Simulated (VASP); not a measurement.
The system is NbRu.

```
CELL_PARAMETERS angstrom
3.00000 0.00000 0.00000
0.00000 3.00000 0.00000
0.00000 0.00000 3.38000
ATOMIC_POSITIONS crystal
Ru 0.50000 0.50000 0.50000
Nb 0.00000 0.00000 0.00000
```

- Program: VASP 6.6.1
- Task: relaxation of cell and atoms
- Functional: PBE
- Potentials or basis: VASP PAW PBE potentials, release 64 (Ru_pv, Nb_pv)
- Cutoff: 600 eV
- k mesh: 9 × 9 × 8
- Occupations: fermi-dirac, width 0.05 eV
- Spin: no spin polarisation

At the start: pressure 15.5 GPa; volume 15.21 Å³/atom.

Task: How do energy, volume and symmetry change on relaxing?

Result: Over 10 steps the energy falls by 42.9 meV/atom and the volume is 16.12 Å³/atom (+6.0 %); space group P4/mmm (No. 123, to 0.05 Å).

Step by step:
```
step  energy change (eV)  largest force (eV/Å)  pressure (GPa)  volume (Å³)
   1              0.0000                0.0000           15.52        30.42
   2              0.3743                0.0000          -25.18        37.38
   3             -0.0839                0.0000           -0.89        32.36
   4             -0.0842                0.0000           -0.05        32.25
   5             -0.0855                0.0000           -0.07        32.25
   6             -0.0858                0.0000           -0.09        32.25
   7             -0.0858                0.0000           -0.10        32.25
   8             -0.0858                0.0000           -0.09        32.25
   9             -0.0858                0.0000            0.21        32.21
  10             -0.0858                0.0000           -0.02        32.24
```

Final structure:
```
Ru Nb
1.0
     3.07438    0.00000    0.00000
     0.00000    3.07438    0.00000
     0.00000    0.00000    3.41098
Ru Nb
1 1
Direct
  0.50000 0.50000 0.50000
  0.00000 0.00000 0.00000
```

Run time: the PBE cell relaxation behind this (2 atoms in its input) took 1.9 min on one MPI rank of AMD EPYC 9R45 (Zen 5). The command was `mpirun -np 1 vasp_std > vasp.out`. The host was shared, so the time is rough.
